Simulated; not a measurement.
# Relaxation of BaSbPt

Theory: DFT PBE, scalar-relativistic, plane waves, PAW. (420 eV cutoff, 12×12×8 k-mesh, Gaussian smearing of 0.10 eV, no spin polarisation)

What was changed in BaAsPd: As → Sb, Pd → Pt on all its sites, cell and atoms relaxed.

A cell with an odd number of electrons and no spin polarisation is a metal by construction and may be lower with spin. Spin–orbit coupling is left out, which can shift energies with elements as heavy as these.

Command:

```bash
dft run input.yaml --threads 1 --pin off --max-ram 1331MiB --backend cpu --events-out ev --progress --plain --runs-dir out
```

Input:

```yaml
crystal:
  lattice:
    - [4.4923520756, 0.0, 0.0]
    - [-2.2461760378, 3.8904910202, 0.0]
    - [0.0, 0.0, 4.9171092028]
  atoms:
    - { symbol: Ba, position: [0.0, 0.0, 0.0] }
    - { symbol: Sb, position: [0.6666666667, 0.3333333333, 0.5] }
    - { symbol: Pt, position: [0.3333333333, 0.6666666667, 0.5] }
basis:
  ecutwfc: 420
kpoints:
  mp_grid: { grid: [12, 12, 8] }
hamiltonian:
  xc: pbe
scf:
  occupations: { method: gaussian, width: 0.1 }
output:
  forces: true
  stress: true
  eigenvalues: true
relax:
  adjacent_minimum: "off"
  f_tol: 0.01
  max_steps: 60
  cell: { stress_tol: 0.1 }
```

F is the free energy. Steps run on the plane waves of an earlier cell, but the last one, and at times one on the way, on a freshly chosen basis, so a repeated geometry can differ a little in energy.

Steps:

| step | F − F(1) (eV) | largest force component (eV/Å) | V (Å³/atom) | P (GPa) |
| --- | --- | --- | --- | --- |
| 1 | 0.0000 | 0.000 | 28.646 | 4.43 |
| 2 | -0.0558 | 0.000 | 31.208 | -1.94 |
| 3 | -0.0762 | 0.000 | 30.370 | -0.27 |
| 4 | -0.0766 | 0.000 | 30.247 | -0.01 |
| 5 | -0.0774 | 0.000 | 30.247 | -0.02 |

Relaxed structure:

```xyz
3
Lattice="4.6117 0.0000 0.0000 -2.3059 3.9939 0.0000 0.0000 0.0000 4.9266" Properties=species:S:1:pos:R:3 pbc="T T T"
Ba    0.0000    0.0000    0.0000
Sb    2.3059    1.3313    2.4633
Pt    0.0000    2.6626    2.4633
```

The structure is hexagonal, space group P-6m2 (No. 187). Conventional cell: a = 4.612 Å, b = 4.612 Å, c = 4.927 Å, α = 90.00°, β = 90.00°, γ = 120.00°. Ba (site symmetry -6m2) has 6 Pt at 3.63 Å and 6 Sb at 3.63 Å as nearest neighbours. Around Sb (site symmetry -6m2) lie 3 Pt at 2.66 Å. Around Pt (site symmetry -6m2) lie 3 Sb at 2.66 Å.

The run converged. The run took of the order of 2.8 core-minutes.